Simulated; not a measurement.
**What moves the field gradients of Ta2O5?**

Cell of run 1: a structure deposited in the COD, atoms as given.

Space group Pccm (No. 49); a = 3.6770, b = 6.2170, c = 7.7940 Å.

| site | Wyckoff | site symmetry | x | y | z |
| --- | --- | --- | --- | --- | --- |
| Ta1 | 2b | ..2/m | 0.5000 | 0.5000 | 0.5000 |
| Ta3 | 2a | ..2/m | 0.0000 | 0.0000 | 0.5000 |
| O5 | 4q | ..m | 0.9980 | 0.6810 | 0.5000 |
| O9 | 2h | 222 | 0.5000 | 0.5000 | 0.7500 |
| O11 | 2d | ..2/m | 0.5000 | 0.0000 | 0.5000 |
| O13 | 2e | 222 | 0.0000 | 0.0000 | 0.7500 |

One atom of each set is listed.

Relaxed positions (PBE, cell held):

Ta1 (0.5000, 0.5000, 0.5000)
Ta3 (0.0000, 0.0000, 0.5000)
O5 (0.9986, 0.6780, 0.5000)
O9 (0.5000, 0.5000, 0.7500)
O11 (0.5000, 0.0000, 0.5000)
O13 (0.0000, 0.0000, 0.7500)

All runs are DFT with the program (plane waves and PAW, scalar-relativistic unless spin–orbit coupling is named, Γ-centred meshes, Fermi–Dirac smearing where given) in this cell.

Run 1: PBE, gradients read without the response of the cores, atoms as given; 420 eV, 6×4×3 k-points, smearing 0.02 eV.
Run 2: PBE, gradients read without the response of the cores, atoms relaxed; 420 eV, 6×4×3 k-points, smearing 0.02 eV.
Run 3: r2SCAN, gradients read without the response of the cores, at the relaxed atoms; 500 eV, 6×4×3 k-points, smearing 0.02 eV.
Run 4: PBE with spin–orbit coupling, gradients read without the response of the cores, at the relaxed atoms; 420 eV, 6×4×3 k-points, smearing 0.02 eV.

| run | Ta1 V_zz (η) | Ta3 V_zz (η) | O9 V_zz (η) |
| --- | --- | --- | --- |
| 1 | 63.0 (0.86) | -44.3 (0.80) | -2.65 (0.72) |
| 2 | 63.9 (0.80) | -46.5 (0.90) | -2.76 (0.71) |
| 3 | ? | ? | ? |
| 4 | 64.6 (0.79) | -46.7 (0.90) | -2.81 (0.64) |

V_zz in 10²¹ V/m²; 3 of the 6 sets of like atoms are followed.

(1) Estimate the row of run 3.

Results:

(1) Ta1: 63.8 (0.78); Ta3: -46.2 (0.87); O9: -3.10 (0.57). It lies nearest to run 2, from whose tensors on these sites it differs by 0.96 at most (largest principal value of the difference, on Ta3). Taken one at a time, the positions of the atoms (as given or relaxed) move the tensors on these sites by up to 4.11 (largest principal value of the change, on Ta3), the functional (r2SCAN with its higher cutoff) by 0.96 (Ta3), spin–orbit coupling by 0.71 (Ta1).

This high-symmetry form of Ta2O5 is unstable when cold, to bending of the straight metal–oxygen–metal chains of this idealised model. The symmetry of the cell holds that distortion back, wholly or in part, and it would change the field gradients, the more the larger the distortion. In runs 1, 2, 4 the gap is small for the k-mesh or the smearing, and small gradients can still move by 0.1 × 10²¹ V/m² or more. In run 1 the atoms aren't at the calculated equilibrium (largest force 0.86 eV/Å). The cell isn't the equilibrium one in runs 1, 2, 3, 4 (calculated pressure 9, 8, 2, 8 GPa, with larger principal stresses), and the entry's cell may itself be off.

Time and hardware: 4 timed runs behind this (inputs of 14 atoms) took 16 s to 2.8 min of wall time each, on one thread of Intel Xeon Platinum 8488C (Sapphire Rapids). Launch command: `dft run input.yaml --threads 1 --pin off --max-ram 3072MiB --backend cpu --events-out ev --progress --plain --runs-dir out`. The hosts were shared, and the program was a development build.
